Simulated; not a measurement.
**A sublattice moved along a line in NbRh**

These are results of DFT LDA, scalar-relativistic, plane waves, PAW, not measurements. Cutoff 420 eV, Γ-centred 16×16×12 k-points, Gaussian smearing of 0.15 eV. No spin polarisation. Energies are free energies at this smearing, counted from the undisturbed cell; pressure is positive in compression.

The undisturbed cell (as given, not relaxed at this level; it stands at -5.7 GPa, and it needn't be the usual structure):

```xyz
2
Lattice="2.8420 0.0000 0.0000 0.0000 2.8420 0.0000 0.0000 0.0000 3.8090" Properties=species:S:1:pos:R:3 pbc="T T T"
Nb    0.0000    0.0000    0.0000
Rh    1.4210    1.4210    1.9045
```

Every Rh atom is moved by x along the Cartesian unit vector (1.000, 0.000, 0.000); the cell and all other atoms stay fixed. The cell is metallic on the mesh throughout.

```tsv
x (Å)	ΔE (meV/cell)
-0.1000	19.9
-0.0500	5.0
0.0000	0.0
0.0250	1.2
0.0750	11.2
```

Question: Predict the force along x on the moved atoms (eV/Å) at each point.

Answer:
```csv
x (Å),force along x on the moved atoms (eV/Å)
-0.1000,0.40
-0.0500,0.20
0.0000,0.00
0.0250,-0.10
0.0750,-0.30
```

Run times: 5 of the runs behind this (LDA single point; inputs of 2 atoms) took 6.4 to 19 s of wall time each (median 17 s), on one thread (processor not recorded). Launch command: `dft run input.yaml --threads 1 --pin off --max-ram 1228MiB --backend cpu --events-out ev --progress --plain --runs-dir out`. The program was a development build.
